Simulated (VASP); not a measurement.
The system is NiO.

```xyz
2
Lattice="0.0000 2.0913 2.0913 2.0913 0.0000 2.0913 2.0913 2.0913 0.0000" Properties=species:S:1:pos:R:3 pbc="T T T"
Ni    0.0000    0.0000    0.0000
O     2.0913    2.0913    2.0913
```

Base run:

| Property | Result |
| --- | --- |
| Program | VASP 6.6.1 |
| Functional | LDA |
| Potentials or basis | VASP PAW LDA potentials, release 64 (Ni, O) |
| Cutoff | 520 eV |
| k mesh | 8 × 8 × 8 |
| Occupations | gaussian, width 0.05 eV |
| Spin | no spin polarisation |
| Hubbard terms | Ni d U = 8 eV |

Its results: band gap on the k mesh none (metal or under the smearing width); pressure -33.2 GPa.

The run is repeated on the same cell with these changes: spin from no spin polarisation to collinear spin, random start; further incar settings from ALGO = Normal; EDIFF = 1e-07; NBANDS = 15 to ALGO = Normal; EDIFF = 1e-06. What comes out?

Band gap on the k mesh 2.75 eV, indirect (least direct gap 3.47 eV); pressure -19.8 GPa; net moment 2.00 μB per cell; site moments Ni +1.84; O +0.16 μB.

Caveats: the pressure on the cell as given is tens of GPa (some runs); U without spin polarisation on a metal has little footing (some runs); a cell with one magnetic atom can't hold antiferromagnetic order, which such compounds often take (some runs).

A k mesh can miss the band edges.

Cost: of two timed runs behind this (LDA+U single point; inputs of 2 atoms), the shorter took 6.4 s of wall time and the longer 12 s, on one MPI rank of Intel Xeon Platinum 8488C (Sapphire Rapids). Launch command: `mpirun -np 1 vasp_std > vasp.out`. The hosts were shared with other jobs, which can slow a run.
